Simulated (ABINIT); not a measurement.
# Ti2Co (Fd-3m) in ABINIT: reference runs

Reference runs on Ti2Co: the cell as given.

Everything below comes from runs of ABINIT 10.8.3 (patched build). Logs are shortened: lines on timing, memory, paths and dates and some standing lists are left out, and cuts for length are marked. The log counts tension as positive stress, the text compression.

## (1) Starting point

Symmetry: Fd-3m, No. 227, cubic system. Conventional cell: a = 6.730 Å, b = 6.730 Å, c = 6.730 Å, α = 90.00°, β = 90.00°, γ = 90.00°. Around Co (site symmetry -43m) lie 12 Ti at 2.79 Å and 4 Co at 2.91 Å. Ti (site symmetry -3m) is surrounded by 6 Ti at 2.38 Å.

## (2) Single point, PBE, collinear spin, ferromagnetic start

run.abi

```
pp_dirpath "./"
pseudos "Co.GGA_PBE-JTH.xml, Ti.GGA_PBE-JTH.xml"

structure "poscar:POSCAR"
natom 6

ecut 707.496042 eV
pawecutdg 48.0
pawxcdev 0

kptopt 1
ngkpt 7 7 7
nshiftk 1
shiftk 0.0 0.0 0.0

ixc 11

nband 52
occopt 3
tsmear 0.00183747

nsppol 2
spinat
     0.0000000000     0.0000000000     2.0000000000
     0.0000000000     0.0000000000     2.0000000000
     0.0000000000     0.0000000000     1.0000000000
     0.0000000000     0.0000000000     1.0000000000
     0.0000000000     0.0000000000     1.0000000000
     0.0000000000     0.0000000000     1.0000000000

nstep 100
tolvrs 1.0e-9

iomode 3
prtwf 0
prteig 0
prtebands 0
enunit 2
prtden 1
prtvha 1
prtvclmb 1
prtpot 1
```

POSCAR

```
Ti2Co
1.0
    0.0000000000      3.3650000000      3.3650000000
    3.3650000000      0.0000000000      3.3650000000
    3.3650000000      3.3650000000      0.0000000000
Co Ti
2 4
Direct
    0.7500000000      0.7500000000      0.7500000000  Co
    0.5000000000      0.5000000000      0.5000000000  Co
    0.1250000000      0.6250000000      0.1250000000  Ti
    0.1250000000      0.1250000000      0.6250000000  Ti
    0.6250000000      0.1250000000      0.1250000000  Ti
    0.1250000000      0.1250000000      0.1250000000  Ti
```

Potentials or basis: JTH PAW PBE v2.0.

Command:

```
mpirun --bind-to none -np 4 abinit run.abi > log 2>&1
```

run.abo:

```text
.Version 10.8.3 of ABINIT
 Symmetries : space group Fd -3 m (#227); Bravais cF (face-center cubic)
================================================================================
 Values of the parameters that define the memory need of the present run
     intxc =       0    ionmov =       0      iscf =      17    lmnmax =      18
     lnmax =       6     mgfft =      45  mpssoang =       3    mqgrid =    3001
     natom =       6  nloc_mem =       2    nspden =       2   nspinor =       1
    nsppol =       2      nsym =      48    n1xccc =       1    ntypat =       2
    occopt =       3   xclevel =       2
       mpw =        3278          nfft =       91125          nkpt =          20
Pmy_natom=         2
 PAW method is used; the additional fine FFT grid is defined by:
   mgfftf=        60    nfftf =    216000
================================================================================
================================================================================

--------------------------------------------------------------------------------
------------- Echo of variables that govern the present computation ------------
--------------------------------------------------------------------------------
 -outvars: echo values of preprocessed input variables --------
            acell      1.0000000000E+00  1.0000000000E+00  1.0000000000E+00 Bohr
              amu      5.89332000E+01  4.78800000E+01
             ecut      2.60000000E+01 Hartree
           enunit           2
              ixc          11
         kptrlatt        7    0    0      0    7    0      0    0    7
          kptrlen      6.29501796E+01
            natom           6
            nband          52
            ngfft          45      45      45
          ngfftdg          60      60      60
             nkpt          20
           nspden           2
           nsppol           2
            nstep         100
             nsym          48
           ntypat           2
           occopt           3
        pawecutdg      4.80000000E+01 Hartree
         pawxcdev           0
        prtebands           0
           prteig           0
           prtpot           1
         prtvclmb           1
           prtvha           1
            prtwf           0
            rprim      0.0000000000E+00  6.3589284137E+00  6.3589284137E+00
                       6.3589284137E+00  0.0000000000E+00  6.3589284137E+00
                       6.3589284137E+00  6.3589284137E+00  0.0000000000E+00
          spgroup         227
           spinat      0.0000000000E+00  0.0000000000E+00  2.0000000000E+00
                       0.0000000000E+00  0.0000000000E+00  2.0000000000E+00
                       0.0000000000E+00  0.0000000000E+00  1.0000000000E+00
                       0.0000000000E+00  0.0000000000E+00  1.0000000000E+00
                       0.0000000000E+00  0.0000000000E+00  1.0000000000E+00
                       0.0000000000E+00  0.0000000000E+00  1.0000000000E+00
           tolvrs      1.00000000E-09
           tsmear      1.83747000E-03 Hartree
            typat      1  1  2  2  2  2
           useylm           1
           xangst      5.0475000000E+00  5.0475000000E+00  5.0475000000E+00
                       3.3650000000E+00  3.3650000000E+00  3.3650000000E+00
                       2.5237500000E+00  8.4125000000E-01  2.5237500000E+00
                       2.5237500000E+00  2.5237500000E+00  8.4125000000E-01
                       8.4125000000E-01  2.5237500000E+00  2.5237500000E+00
                       8.4125000000E-01  8.4125000000E-01  8.4125000000E-01
            xcart      9.5383926205E+00  9.5383926205E+00  9.5383926205E+00
                       6.3589284137E+00  6.3589284137E+00  6.3589284137E+00
                       4.7691963103E+00  1.5897321034E+00  4.7691963103E+00
                       4.7691963103E+00  4.7691963103E+00  1.5897321034E+00
                       1.5897321034E+00  4.7691963103E+00  4.7691963103E+00
                       1.5897321034E+00  1.5897321034E+00  1.5897321034E+00
             xred      7.5000000000E-01  7.5000000000E-01  7.5000000000E-01
                       5.0000000000E-01  5.0000000000E-01  5.0000000000E-01
                       1.2500000000E-01  6.2500000000E-01  1.2500000000E-01
                       1.2500000000E-01  1.2500000000E-01  6.2500000000E-01
                       6.2500000000E-01  1.2500000000E-01  1.2500000000E-01
[... 225 lines left out ...]
   0.33277    0.33277    0.34826    0.34826    0.34826    0.35204    0.35204    0.39226
   0.39226    0.39226    0.39330    0.39330    0.54308    0.54308    0.54308    0.55322
   0.55322    0.55322    0.55841    0.56212
      occupation numbers for kpt#   1
   1.00000    1.00000    1.00000    1.00000    1.00000    1.00000    1.00000    1.00000
   1.00000    1.00000    1.00000    1.00000    1.00000    1.00000    1.00000    1.00000
   1.00000    1.00000    1.00000    1.00000    1.00000    1.00000    1.00000    1.00000
   1.00000    1.00000    1.00000    1.00000    1.00000    1.00000    1.00000    1.00000
   1.00000    1.00000    1.00000    1.00000    1.00000    1.00000    1.00000    0.89070
   0.89070    0.89070    0.82258    0.82258    0.00000    0.00000    0.00000    0.00000
   0.00000    0.00000    0.00000    0.00000
 prteigrs : prtvol=0 or 1, do not print more k-points.

 Eigenvalues (hartree) for nkpt=  20  k points, SPIN DOWN:
 kpt#   1, nband= 52, wtk=  0.00292, kpt=  0.0000  0.0000  0.0000 (reduced coord)
  -3.06549   -3.06535   -1.71602   -1.71602   -1.71602   -1.71543   -1.71543   -1.71543
  -1.67116   -1.64483   -1.64483   -1.64483   -0.86500   -0.81285   -0.81285   -0.81285
  -0.79594   -0.79594   -0.75668   -0.75668   -0.75668   -0.74747   -0.74747   -0.74747
   0.15492    0.23680    0.30245    0.30245    0.30245    0.31258    0.31258    0.31258
   0.34624    0.34624    0.36102    0.36102    0.36616    0.36616    0.36616    0.40246
   0.40246    0.40479    0.40479    0.40479    0.54179    0.54179    0.54179    0.55377
   0.55377    0.55377    0.56029    0.56142
      occupation numbers for kpt#   1
   1.00000    1.00000    1.00000    1.00000    1.00000    1.00000    1.00000    1.00000
   1.00000    1.00000    1.00000    1.00000    1.00000    1.00000    1.00000    1.00000
   1.00000    1.00000    1.00000    1.00000    1.00000    1.00000    1.00000    1.00000
   1.00000    1.00000    1.00000    1.00000    1.00000    1.00000    1.00000    1.00000
   1.00000    1.00000    1.00000    1.00000    1.00000    1.00000    1.00000    0.03074
   0.03074    0.00882    0.00882    0.00882    0.00000    0.00000    0.00000    0.00000
   0.00000    0.00000    0.00000    0.00000
 prteigrs : prtvol=0 or 1, do not print more k-points.

 Fermi (or HOMO) energy (eV) =  10.77896   Average Vxc (eV)= -12.25419
 Eigenvalues (   eV  ) for nkpt=  20  k points, SPIN UP:
 kpt#   1, nband= 52, wtk=  0.00292, kpt=  0.0000  0.0000  0.0000 (reduced coord)
 -84.05289  -84.04903  -47.31555  -47.31555  -47.31555  -47.30006  -47.30006  -47.30006
 -45.48974  -44.77151  -44.77151  -44.77151  -23.57814  -22.13185  -22.13185  -22.13185
 -21.66238  -21.66238  -20.59141  -20.59141  -20.59141  -20.36483  -20.36483  -20.36483
   4.23435    6.41117    8.08707    8.08707    8.08707    8.44921    8.44921    8.44921
   9.05512    9.05512    9.47658    9.47658    9.47658    9.57938    9.57938   10.67407
  10.67407   10.67407   10.70227   10.70227   14.77794   14.77794   14.77794   15.05375
  15.05375   15.05393   15.19498   15.29609
 prteigrs : prtvol=0 or 1, do not print more k-points.

 Eigenvalues (   eV  ) for nkpt=  20  k points, SPIN DOWN:
 kpt#   1, nband= 52, wtk=  0.00292, kpt=  0.0000  0.0000  0.0000 (reduced coord)
 -83.41632  -83.41235  -46.69526  -46.69526  -46.69526  -46.67927  -46.67927  -46.67927
 -45.47459  -44.75797  -44.75797  -44.75797  -23.53775  -22.11884  -22.11884  -22.11884
 -21.65873  -21.65873  -20.59038  -20.59038  -20.59038  -20.33978  -20.33978  -20.33978
   4.21558    6.44352    8.23009    8.23009    8.23009    8.50566    8.50566    8.50566
   9.42155    9.42155    9.82394    9.82394    9.96359    9.96359    9.96359   10.95151
  10.95151   11.01503   11.01503   11.01503   14.74280   14.74280   14.74280   15.06882
  15.06883   15.06885   15.24617   15.27694
 prteigrs : prtvol=0 or 1, do not print more k-points.

--- !EnergyTerms
iteration_state     : {dtset: 1, }
comment             : Components of total free energy in Hartree
kinetic             :  5.57514236185324E+01
hartree             :  1.18202172832840E+02
xc                  : -1.95794306522473E+01
Ewald energy        : -3.72814765608643E+02
psp_core            :  2.10833501551842E+01
local_psp           : -3.80261483033475E+02
PAW spherical_terms :  5.03327720515420E+01
internal            : -5.27285960636267E+02
'-kT*entropy'       : -2.54010026269433E-03
total_energy        : -5.27288500736530E+02
total_energy_eV     : -1.43482510566059E+04
...

--- !EnergyTermsDC
iteration_state     : {dtset: 1, }
comment             : '"Double-counting" decomposition of free energy'
band_energy         : -5.37395358907409E+01
Ewald energy        : -3.72814765608643E+02
psp_core            :  2.10833501551842E+01
xc_dc               : -1.14677274575268E+02
PAW spherical_terms : -7.13773312531955E+00
internal            : -5.27285959044787E+02
'-kT*entropy'       : -2.54010026269433E-03
total_energy_dc     : -5.27288499145049E+02
total_energy_dc_eV  : -1.43482510132996E+04
...

--- !EnergyTermsWithPAWCore
iteration_state     : {dtset: 1, }
comment             : 'Components of total free energy, including PAW core contributions'
Total energy        : -6.20201123801980E+03
Total energy DC     : -6.20201123642831E+03
Total energy (eV)   : -1.68765323299671E+05
Total energy DC (eV): -1.68765323256365E+05
...

 Cartesian components of stress tensor (hartree/bohr^3)
  sigma(1 1)= -8.15086682E-04  sigma(3 2)=  0.00000000E+00
  sigma(2 2)= -8.15086682E-04  sigma(3 1)=  0.00000000E+00
  sigma(3 3)= -8.15086682E-04  sigma(2 1)=  0.00000000E+00

-Cartesian components of stress tensor (GPa)         [Pressure=  2.3981E+01 GPa]
- sigma(1 1)= -2.39806781E+01  sigma(3 2)=  0.00000000E+00
- sigma(2 2)= -2.39806781E+01  sigma(3 1)=  0.00000000E+00
- sigma(3 3)= -2.39806781E+01  sigma(2 1)=  0.00000000E+00

== END DATASET(S) ==============================================================
================================================================================

 -outvars: echo values of variables after computation  --------
            acell      1.0000000000E+00  1.0000000000E+00  1.0000000000E+00 Bohr
           etotal     -5.2728849915E+02
            fcart     -1.8746184914E-30  6.0649421782E-31  6.6163005580E-31
                       4.0800520108E-30 -1.7092109775E-30 -6.6163005580E-31
                      -5.5135837983E-31  2.7567918992E-31 -2.9193718007E-47
                      -5.5135837983E-31  2.7567918992E-31 -2.9193718007E-47
                      -5.5135837983E-31  2.7567918992E-31 -2.9193718007E-47
                      -5.5135837983E-31  2.7567918992E-31 -2.9193718007E-47
            rprim      0.0000000000E+00  6.3589284137E+00  6.3589284137E+00
                       6.3589284137E+00  0.0000000000E+00  6.3589284137E+00
                       6.3589284137E+00  6.3589284137E+00  0.0000000000E+00
           strten     -8.1508668168E-04 -8.1508668168E-04 -8.1508668168E-04
                       0.0000000000E+00  0.0000000000E+00  0.0000000000E+00
           xangst      5.0475000000E+00  5.0475000000E+00  5.0475000000E+00
                       3.3650000000E+00  3.3650000000E+00  3.3650000000E+00
                       2.5237500000E+00  8.4125000000E-01  2.5237500000E+00
                       2.5237500000E+00  2.5237500000E+00  8.4125000000E-01
                       8.4125000000E-01  2.5237500000E+00  2.5237500000E+00
                       8.4125000000E-01  8.4125000000E-01  8.4125000000E-01
             xred      7.5000000000E-01  7.5000000000E-01  7.5000000000E-01
                       5.0000000000E-01  5.0000000000E-01  5.0000000000E-01
                       1.2500000000E-01  6.2500000000E-01  1.2500000000E-01
                       1.2500000000E-01  1.2500000000E-01  6.2500000000E-01
                       6.2500000000E-01  1.2500000000E-01  1.2500000000E-01
                       1.2500000000E-01  1.2500000000E-01  1.2500000000E-01
 Calculation completed.
```

It took 9.8 min on 4 MPI ranks of Intel Xeon Platinum 8175M at 2.50GHz (Skylake/Cascade Lake), shared host; peak memory 1 GiB.

What came out:

```yaml
Free_energy: -14348.2510 eV
Pressure: 24.0 GPa
Band_gap_on_the_k_mesh: none (metal or under the smearing width)
Net_moment: 1.03 μB per cell
Site_moments: Co +0.54; Ti +0.01 μB
```

Levels at points of the mesh, in eV from the Fermi level:
Spin up:
| k point | band 38 | band 39 | band 40 | band 41 | band 42 | band 43 | band 44 | band 45 | band 46 | band 47 |
| --- | --- | --- | --- | --- | --- | --- | --- | --- | --- | --- |
| (0.00, 0.00, 0.00) | -1.20 | -1.20 | -0.10 | -0.10 | -0.10 | -0.08 | -0.08 | 4.00 | 4.00 | 4.00 |
Spin down:
```csv
k point,band 38,band 39,band 40,band 41,band 42,band 43
"(0.00, 0.00, 0.00)",-0.82,-0.82,0.17,0.17,0.24,0.24
```

Caveat: small starting moments can end in a higher magnetic state in this program; so large a pressure means that the cell lies far from this level's equilibrium, or that cutoff or potentials fall short; the atomic spheres overlap.

## (3) Single point, PBE, collinear spin, ferromagnetic start

run.py

```python
import json, os
import numpy as np
from ase.units import GPa
from ase.calculators.abinit import Abinit, AbinitProfile
from ase.io import read

atoms = read('POSCAR')
atoms.set_initial_magnetic_moments([2.0, 2.0, 1.0, 1.0, 1.0, 1.0])

profile = AbinitProfile(command='mpirun --bind-to none -np 4 abinit', pp_paths=[os.path.abspath('pseudos')])
params = dict(
    pps='pawxml', xc='PBE',
    ecut=707.496,
    pawecutdg=1306.1465,
    pawxcdev=0,
    kptopt=1,
    ngkpt=[7, 7, 7],
    nshiftk=1,
    shiftk=[0.0, 0.0, 0.0],
    ixc=11,
    nband=52,
    occopt=3,
    tsmear=0.05,
    nstep=100,
    tolvrs=1e-09,
    prtwf=0,
    prtden=0,
)

atoms.calc = Abinit(profile=profile, directory='run', **params)
energy = atoms.get_potential_energy()
forces = atoms.get_forces()
stress = atoms.get_stress()
print(f'energy {energy:.6f} eV')
print('forces (eV/A)')
print(np.round(forces, 5))
print('stress (GPa, Voigt, tension positive)', np.round(stress / GPa, 4))
json.dump(dict(energy=energy, forces=forces.tolist(), stress=stress.tolist(), cell=atoms.cell.tolist(), frac=atoms.get_scaled_positions(wrap=False).tolist()), open('results.json', 'w'))
```

POSCAR

```
Ti2Co
1.0
    0.0000000000      3.3650000000      3.3650000000
    3.3650000000      0.0000000000      3.3650000000
    3.3650000000      3.3650000000      0.0000000000
Co Ti
2 4
Direct
    0.7500000000      0.7500000000      0.7500000000
    0.5000000000      0.5000000000      0.5000000000
    0.1250000000      0.6250000000      0.1250000000
    0.1250000000      0.1250000000      0.6250000000
    0.6250000000      0.1250000000      0.1250000000
    0.1250000000      0.1250000000      0.1250000000
```

Potentials or basis: JTH PAW PBE v2.0.

Command:

```
python run.py
```

It took 9.5 min on 4 threads of Intel Xeon Platinum 8175M at 2.50GHz (Skylake/Cascade Lake), shared host; peak memory 1 GiB.

The run converged. Its results:

| Quantity | Value |
| --- | --- |
| Free energy | -14348.2510 eV |
| Pressure | 24.0 GPa |
| Band gap on the k mesh | none (metal or under the smearing width) |
| Net moment | 1.03 μB per cell |
| Site moments | Co +0.54; Ti +0.01 μB |

Levels at points of the mesh, in eV from the Fermi level:
Spin up:
```
           k point  band 39  band 40  band 41  band 42  band 43  band 44  band 45  band 46
(0.00, 0.00, 0.00)    -1.20    -0.10    -0.10    -0.10    -0.08    -0.08     4.00     4.00
```
Spin down:
```tsv
k point	band 36	band 37	band 38	band 39	band 40	band 41	band 42	band 43	band 44	band 45
(0.00, 0.00, 0.00)	-0.96	-0.82	-0.82	-0.82	0.17	0.17	0.24	0.24	0.24	3.96
```

Caveat: small starting moments can end in a higher magnetic state in this program; so large a pressure means that the cell lies far from this level's equilibrium, or that cutoff or potentials fall short; the atomic spheres overlap.
